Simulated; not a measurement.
SCF questions for MgO

We look at MgO: an experimental structure (space group Fm-3m), with 2 atoms per cell. The computed pressure is over 10 GPa in size, so the cell is far from the computed equilibrium volume. Source: COD entry 9006780, which need not be the ambient phase.

```
Mg O
1.0
     0.00000    2.19800    2.19800
     2.19800    0.00000    2.19800
     2.19800    2.19800    0.00000
Mg O
1 1
Cartesian
  0.0000 0.0000 0.0000
  2.1980 2.1980 2.1980
```

Site labels below count the atoms in this order, from 1.

These are results of DFT, PBE, PAW, plane waves, scalar-relativistic in a development build ahead of 0.2.0, not measurements.

```
Plane-wave cutoff : 420 eV
k-point mesh      : 7×7×7 (Γ-centred)
Occupations       : Fermi–Dirac smearing, 0.1 eV
Spin              : off
```

The starting density is a sum of atomic densities corrected by a trained network, so it is already close to self-consistency.

Gaps of semilocal functionals run low against measured ones.

Default run: converged in 6 iterations, with a gap of 3.60 eV on the k-mesh. The search for lower states is off, and runs that name a mixer don't switch to direct minimisation.

Q: Change to direct minimisation (limit 150 iterations). Does it converge, and to what?

A: Converged in 4 iterations: the same free energy.

Q: What happens with Broyden, β 0.3, preconditioner Resta (limit 70 iterations)?

A: Converged in 5 iterations: the same free energy.

Q: Outcome with Anderson, β 0.8, backtracking line search (limit 70 iterations)?

A: Converged in 4 iterations: the same free energy.

Q: Change to Fermi–Dirac width 0.003 eV, no switch to direct minimisation (limit 70 iterations). Does it converge, and to what?

A: Converged in 6 iterations: free energy unchanged, zero-width estimate unchanged.

Q: Rank these settings by the iterations they needed, fewest first.
A. 1 band beyond the filled ones
B. Anderson, β 0.8, backtracking line search
C. Broyden, β 0.3, preconditioner Resta
D. Anderson, β 0.02, history 2, no preconditioner

A: B (4), C (5), A (6), D (40).

Time and hardware: 7 timed runs behind this (inputs of 2 atoms) took 0.24 to 0.51 s of wall time each (median 0.33 s), on 2 threads of Intel Xeon 6975P-C (Granite Rapids). Launch command: `dft run input.yaml --threads 2 --pin off --max-ram 5120MiB --backend cpu --events-out ev --progress --plain --runs-dir out`. The hosts were shared with other jobs.
